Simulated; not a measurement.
## Ge under changes of volume

One of the cells (19.014 Å³/atom); the others are scaled copies at fixed shape and fractional positions:

```
Ge
1.0
    -2.49590    2.65086    1.43695
     2.49590   -2.65086    1.43695
     2.49590    2.65086   -1.43695
Ge
2
Direct
  0.31406 0.06406 0.25000
  0.68594 0.93594 0.75000
```

This isn't the form of Ge at room conditions, which is diamond.

```yaml
Program: an electronic-structure code
Functional: r2SCAN
Potentials_or_basis: all-electron LAPW, scalar-relativistic
Cutoff: 252 eV (chosen from the basis error)
Basis_error_allowed: 0.001 eV/atom
k_mesh: 11 × 11 × 11
Occupations: fermi-dirac, width 0.05 eV
Spin: no spin polarisation
```

```tsv
volume (Å³/atom)	energy over the lowest point (meV/atom)	pressure (GPa)	largest force (eV/Å)
17.874	8.94	3.7	0.081
18.254	2.32	1.8	0.087
18.634	0.00	0.1	0.091
19.014	1.52	-1.4	0.095
19.395	?	?	?
19.775	14.50	-3.9	0.101
20.155	25.14	-5.0	0.103
```

Problem. What does the run at 19.395 Å³/atom give?

Solution. Energy over the lowest point 6.49 meV/atom; pressure -2.7 GPa; largest force 0.099 eV/Å.

Worked out: A Birch-Murnaghan fit of order 3 (a polynomial in V^(-2/3)) to the other rows has its minimum at 18.66 Å³/atom with B0 = V·E''(V) = 79 GPa and B' = 4.9 at fixed shape and positions, which overstates the stiffness. It gives 6.50 meV/atom at 19.395 Å³/atom, against the run's 6.49, and -dE/dV = -2.8 GPa, against -2.7.

Energies are extrapolated to zero smearing.

Time and hardware: 7 timed runs behind this (r2SCAN single point; inputs of 2 atoms) needed 23 to 27 s of wall time each (median 24 s), on one thread of Intel Xeon 6975P-C (Granite Rapids). Launch command: `dft run input.yaml --threads 1 --pin off --max-ram 3072MiB --backend cpu --events-out ev --progress --plain --runs-dir out`. The hosts were shared, and the program was a development build.
